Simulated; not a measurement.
Trial inputs on TePb

The reference input for the program (plane-wave DFT with PAW):

```yaml
crystal:
  lattice:
    - [0.0, 3.2708968051, 3.2708968051]
    - [3.2708968051, 0.0, 3.2708968051]
    - [3.2708968051, 3.2708968051, 0.0]
  atoms:
    - { symbol: Te, position: [0.0, 0.0, 0.0] }
    - { symbol: Pb, position: [0.5, 0.5, 0.5] }
basis:
  ecutwfc: 420
kpoints:
  mp_grid: { grid: [4, 4, 4] }
hamiltonian:
  xc: pbe
scf:
  occupations: { method: gaussian, width: 0.1 }
output:
  forces: true
  stress: true
  eigenvalues: true
```

Command:

```bash
dft run input.yaml --threads 1 --pin off --max-ram 1331MiB --backend cpu --events-out ev --progress --plain --runs-dir out
```

The run converges in 6 SCF iterations on 8 irreducible k-points: pressure 0.50 GPa, gap on the sampled k-points 0.80 eV.

The inputs are trials, many of them unsound on purpose. Their numbers show the effect of the settings and aren't properties of the material. Each trial's input is given as a difference from the reference's; energies are extrapolated to zero smearing where there is one, and pressure is positive in compression. Charged cells sit in a uniform background, and their pressures hang on that convention.

Trial 1:

```diff
 basis:
-  ecutwfc: 420
+  ecutwfc: 640
 scf:
-  occupations: { method: gaussian, width: 0.1 }
+  occupations: { method: fermi_dirac, width: "600 K" }
```

The run converges in 6 SCF iterations on 8 irreducible k-points: energy 0.82 meV per atom below the reference, pressure 0.50 GPa, gap on the sampled k-points 0.80 eV.

Trial 2:

```diff
 basis:
-  ecutwfc: 420
+  ecutwfc: 0
 scf:
+  mixing: { algorithm: broyden, beta: 0.83 }
+  max_iter: 72
```

The program refuses the input:

```text
Error: invalid value for `basis.ecutwfc`: must be finite and > 0; got 0 eV
```

Next try, with these keys changed back:

```diff
 basis:
-  ecutwfc: 0
+  ecutwfc: 420
```

The run converges in 6 SCF iterations on 8 irreducible k-points: the reference's energy to 0.01 meV per atom, pressure 0.50 GPa, gap on the sampled k-points 0.80 eV.

Trial 3:

```diff
+total_charge: 2
 basis:
-  ecutwfc: 420
+  ecutwfc: 470
 kpoints:
-  mp_grid: { grid: [4, 4, 4] }
+  mp_grid: { grid: [1, 1, 1] }
 hamiltonian:
-  xc: pbe
+  xc: pw92
```

The run converges in 13 SCF iterations on 1 irreducible k-point: pressure 23.43 GPa (with the neutralising background of the charged cell), no gap.

Trial 4:

```diff
-basis:
-  ecutwfc: 420
+basis: {}
 hamiltonian:
-  xc: pbe
+  xc: pbesol
 scf:
-  occupations: { method: gaussian, width: 0.1 }
+  occupations: { method: fermi_dirac, width: "600 K" }
+  mixing: { algorithm: broyden, preconditioner: kerker_dos }
+  initial_density: { chi_scale: 0, normalization: atom }
+  algorithm: direct_min
+  convergence: { dr2_threshold: "1e-12 eV" }
+  max_iter: 60
```

The run converges in 9 SCF iterations on 8 irreducible k-points: pressure -1.86 GPa, gap on the sampled k-points 0.74 eV.

Trial 5 (strained):

```diff
 crystal:
   lattice:
-    - [0.0, 3.2708968051, 3.2708968051]
-    - [3.2708968051, 0.0, 3.2708968051]
-    - [3.2708968051, 3.2708968051, 0.0]
+    - [0.0701647755, 3.217569125, 3.4496093969]
+    - [3.3886274959, 0.0425539103, 3.4772202621]
+    - [3.5968278018, 3.4533802961, -0.1656463955]
 basis:
-  ecutwfc: 420
+  ecutwfc: 500
```

The run converges in 6 SCF iterations on 36 irreducible k-points: energy 106 meV per atom above the reference, pressure -3.55 GPa, gap on the sampled k-points 0.38 eV.

Trial 6:

```diff
-basis:
-  ecutwfc: 420
+basis: {}
 kpoints:
-  mp_grid: { grid: [4, 4, 4] }
+  mp_grid: { grid: [1, 1, 1] }
 hamiltonian:
+  dispersion: d3bjatm
 scf:
-  occupations: { method: gaussian, width: 0.1 }
+  occupations: { method: tetrahedron_uncorrected }
+  convergence: { dr2_threshold: "1e-5 eV" }
```

The run converges in 7 SCF iterations on 1 irreducible k-point: pressure 20.29 GPa, gap on the sampled k-points 4.94 eV. It warns that the SCF threshold is loose for the forces; that the SCF threshold is loose for the stress; that the tetrahedra were set aside for another filling of the bands.

Trial 7 (volume scaled):

```diff
 crystal:
   lattice:
-    - [0.0, 3.2708968051, 3.2708968051]
-    - [3.2708968051, 0.0, 3.2708968051]
-    - [3.2708968051, 3.2708968051, 0.0]
+    - [0.0, 3.0577890993, 3.0577890993]
+    - [3.0577890993, 0.0, 3.0577890993]
+    - [3.0577890993, 3.0577890993, 0.0]
 basis:
-  ecutwfc: 420
+  ecutwfc: 480
+  precision: f64
 kpoints:
-  mp_grid: { grid: [4, 4, 4] }
+  mp_grid: { grid: [2, 2, 2] }
 hamiltonian:
+  dispersion: d3bjatm
 scf:
-  occupations: { method: gaussian, width: 0.1 }
+  occupations: { method: tetrahedron }
+  max_iter: 93
+relax:
+  adjacent_minimum: "off"
+  f_tol: 0.05
+  max_steps: 10
+magnetization:
+  spin_polarized: true
+  initial_magnetization: 34
```

The relaxation ends after 1 step and 21 SCF iterations, 0.00 meV per atom in free energy under its start, at 28.59 Å³/atom: pressure 22.83 GPa, gap on the sampled k-points 0.23 eV, cell moment 0.00 μB. It warns that the printed bands weren't solved further after the SCF; that forces under tetrahedra are unreliable; that the starting moments were lost; that the SCF threshold is loose for the stress; that forces and stress under tetrahedra may miss the energy's slope.

Run times: 8 of the runs behind this (inputs of 2 atoms) took 1.8 to 6.6 s of wall time each (median 3.1 s), on one thread (processor not recorded). Among them: PBE+D3(BJ)+ATM single point, 1.8 s; PBE single point (4 runs), 2.1 to 5.8 s each; PBE+D3(BJ)+ATM relaxation, 6.2 s; PBEsol single point, 6.6 s. Each time covers all that its run computed. The program was a development build.
